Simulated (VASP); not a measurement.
A run of VASP 6.6.1 is set up as follows.

The input INCAR:

```
PREC = Accurate
ENCUT = 520
EDIFF = 1E-7
ISMEAR = 0
SIGMA = 0.1
LREAL = False
LASPH = True
NELM = 150
ALGO = Normal
ISIF = 2
LWAVE = False
LCHARG = False
ISPIN = 2
MAGMOM = 3.15 0 0 0 0
LORBIT = 11
LMAXMIX = 4
GGA = PE
NBANDS = 32
```

File KPOINTS:

```
regular mesh
0
Gamma
  6 6 6
```

Contents of POSCAR:

```
FeBiO3
1.0
    2.7313764247      1.5769609140      2.2310332961
   -2.7313764247      1.5769609140      2.2310332961
    0.0000000000     -3.1539218281      2.2310332961
Fe Bi O
1 1 3
Direct
    0.5000000000      0.5000000000      0.5000000000
    0.0000000000      0.0000000000      0.0000000000
    0.0000000000      0.5000000000      0.5000000000
    0.5000000000      0.0000000000      0.5000000000
    0.5000000000      0.5000000000      0.0000000000
```

Potentials or basis: VASP PAW PBE potentials, release 64 (Fe, Bi_d, O).

Launch:

```console
$ cat potpaw_PBE.64/Fe/POTCAR potpaw_PBE.64/Bi_d/POTCAR potpaw_PBE.64/O/POTCAR > POTCAR
$ mpirun -np 1 vasp_std > vasp.out
```

**Question.** What does it give for the band gap on the k mesh?

**Answer.** None (metal or under the smearing width).

**Question.** Predict the net moment.

**Answer.** 3.09 μB per cell.

Caveat: spin-orbit coupling is left out, which moves the levels of the heavy elements; a cell with one magnetic atom can't hold antiferromagnetic order, which such compounds often take; semilocal functionals often make such compounds metallic where correlation or magnetic order opens a gap, which also shifts bond lengths. With open d or f shells a metallic result of PBE can be an artefact of self-interaction; +U or a hybrid may open a gap.

The PBE single point behind this (5 atoms in its input) took 98 s on one MPI rank of Intel Xeon Platinum 8488C (Sapphire Rapids). The host was shared with other jobs, which can slow a run.
